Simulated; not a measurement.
**What DFT gives for ScCuO2**

```xyz
8
Lattice="3.2293 0.0000 0.0000 -1.6147 2.7967 0.0000 0.0000 0.0000 11.4378" Properties=species:S:1:pos:R:3 pbc="T T T"
Cu   -0.0002    1.8645    2.8594
Cu    1.6145    0.9321    8.5783
Sc    0.0000    0.0000    5.7189
Sc    0.0000    0.0000    0.0000
O    -0.0002    1.8645    1.0212
O     1.6145    0.9321    6.7401
O    -0.0002    1.8645    4.6977
O     1.6147    0.9324   10.4166
```

Method: PBE, no spin polarisation; PAW, plane waves to 420 eV, 9×9×3 Γ-centred mesh, fermi-dirac occupations (width 0.1 eV), atoms fixed.

**Formation energy.** -2.37 eV an atom against the elements' usual phases (free molecules for gases, crystals otherwise, with no correction for O₂ or N₂), so it is bound against them; other compounds may still compete. Relaxing would lower it.
**Forces.** Nearly at rest: the largest force is 0.021 eV/Å.
**Electronic structure.** The gap is 2.36 eV, direct at the points sampled.
**Stress.** The pressure is 1.0 GPa (compression positive), so with the atoms held at these fractions the cell would first expand.

Origin: a database entry at a rescaled volume.

The run behind this (8 atoms in its input) took 54 s (wall time) on one thread (processor not recorded). The program was a development build.
